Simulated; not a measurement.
## Li2Si2O5: do the settings matter for the field gradients?

This input was run with an electronic-structure code:

```yaml
crystal:
  lattice:
    - [2.8953785179, -7.3067975605, 0.0]
    - [2.8953785179, 7.3067975605, 0.0]
    - [0.0, 0.0, 4.7694785769]
  atoms:
    - { symbol: Li, position: [0.79150227, 0.90585312, 0.40546761] }
    - { symbol: Li, position: [0.90585312, 0.79150227, 0.90546761] }
    - { symbol: Li, position: [0.09414688, 0.20849773, 0.90546761] }
    - { symbol: Li, position: [0.20849773, 0.09414688, 0.40546761] }
    - { symbol: Si, position: [0.50811691, 0.8032582, 0.90541859] }
    - { symbol: Si, position: [0.49188309, 0.1967418, 0.90541859] }
    - { symbol: Si, position: [0.1967418, 0.49188309, 0.40541859] }
    - { symbol: Si, position: [0.8032582, 0.50811691, 0.40541859] }
    - { symbol: O, position: [0.09732964, 0.23913393, 0.50201613] }
    - { symbol: O, position: [0.23913393, 0.09732964, 0.00201613] }
    - { symbol: O, position: [0.0, 0.5, 0.46364252] }
    - { symbol: O, position: [0.90267036, 0.76086607, 0.50201613] }
    - { symbol: O, position: [0.5, 0.0, 0.96364252] }
    - { symbol: O, position: [0.73209257, 0.45730299, 0.06894375] }
    - { symbol: O, position: [0.45730299, 0.73209257, 0.56894375] }
    - { symbol: O, position: [0.54269701, 0.26790743, 0.56894375] }
    - { symbol: O, position: [0.26790743, 0.54269701, 0.06894375] }
    - { symbol: O, position: [0.76086607, 0.90267036, 0.00201613] }
kpoints:
  mp_grid: { grid: [1, 1, 1] }
scf:
  occupations: { method: fermi_dirac, width: 0.02 }
  max_iter: 80
hamiltonian:
  xc: pbe
  pseudopotentials: { kind: paw }
output:
  forces: true
  stress: true
  populations: true
  efg:
    quadrupole_moments_barn: { Li: -0.0401, O: -0.02558 }
    contact_densities: true
```

```sh
dft run input.yaml --threads 1 --pin off --max-ram 2560MiB --backend cpu --events-out ev --progress --plain --runs-dir out
```

It converged. Of its output the block on the nuclei alone is shown, without the SCF iterations, energies, forces and stress (one atom of each set):

```
--- PAW observables at the nuclei: V_zz in 10²¹ V/m², potentials from the cell's mean, atoms counted from 1 ---
  atom   1  Li V_zz =    +0.110752   η = 0.7498   by run symmetry: allowed   C_q = -0.1074 MHz
            electrostatic potential = -168.441210 V   contact ρ = 94.529945 e/Å³
  atom   5  Si V_zz =    -3.723117   η = 0.3274   by run symmetry: allowed
            electrostatic potential = -1355.077688 V   contact ρ = 12802.583465 e/Å³
  atom   9  O  V_zz =    +4.172152   η = 0.5090   by run symmetry: allowed   C_q = -2.5806 MHz
            electrostatic potential = -620.254535 V   contact ρ = 2155.027333 e/Å³
  atom  11  O  V_zz =    +9.567212   η = 0.1146   by run symmetry: allowed   C_q = -5.9175 MHz
            electrostatic potential = -619.019674 V   contact ρ = 2153.067602 e/Å³
  atom  14  O  V_zz =    +7.415288   η = 0.7166   by run symmetry: allowed   C_q = -4.5865 MHz
            electrostatic potential = -618.692701 V   contact ρ = 2153.279020 e/Å³
```

(1) Can these gradients be trusted, and how do they compare with a run on standard settings?

Answers

(1) No. Against the standard input the change is `kpoints.mp_grid.grid`: [5, 5, 5] → [1, 1, 1]; `scf.max_iter`: not typed → 80. A site carries the number of its first atom; V_zz in 10²¹ V/m².

```json
{"site": "Li", "atom": "1", "V_zz standard": "0.11", "η standard": "0.22", "V_zz here": "0.11", "η here": "0.75"}
{"site": "Si", "atom": "5", "V_zz standard": "-3.60", "η standard": "0.23", "V_zz here": "-3.72", "η here": "0.33"}
{"site": "O9", "atom": "9", "V_zz standard": "4.56", "η standard": "0.19", "V_zz here": "4.17", "η here": "0.51"}
{"site": "O11", "atom": "11", "V_zz standard": "9.68", "η standard": "0.12", "V_zz here": "9.57", "η here": "0.11"}
{"site": "O14", "atom": "14", "V_zz standard": "7.87", "η standard": "0.63", "V_zz here": "7.42", "η here": "0.72"}
```

The largest change of V_zz is on O14, from 7.87 to 7.42. In per cent, |V_zz| changes by +3 on Si, -9 to -1 on O (all sites that start above 0.5). Where |V_zz| stays above 0.1, η moves most on Li, from 0.22 to 0.75. At these positions the changed run has forces up to 0.9 eV/Å, so its atoms aren't at their own equilibrium. SCF iterations: 7 and 8. The changed input holds the Γ point alone as its k-mesh, so its numbers aren't properties of the crystal.

On the reference run: At this cell the principal stresses reach 5 GPa in size with PBE, which can matter for small gradients. The largest force is 0.4 eV/Å, so the atoms aren't at the calculated equilibrium and relaxing them would move these values. With these PAW files V_zz is typically within 2 to 3 % of all-electron values, but misses above 10 % occur on Li.

Time and hardware: of two timed runs behind this (inputs of 18 atoms), the shorter took 3.5 s of wall time and the longer 55 s, on one thread of Arm Neoverse V1. The hosts were shared with other jobs. The program was a development build.
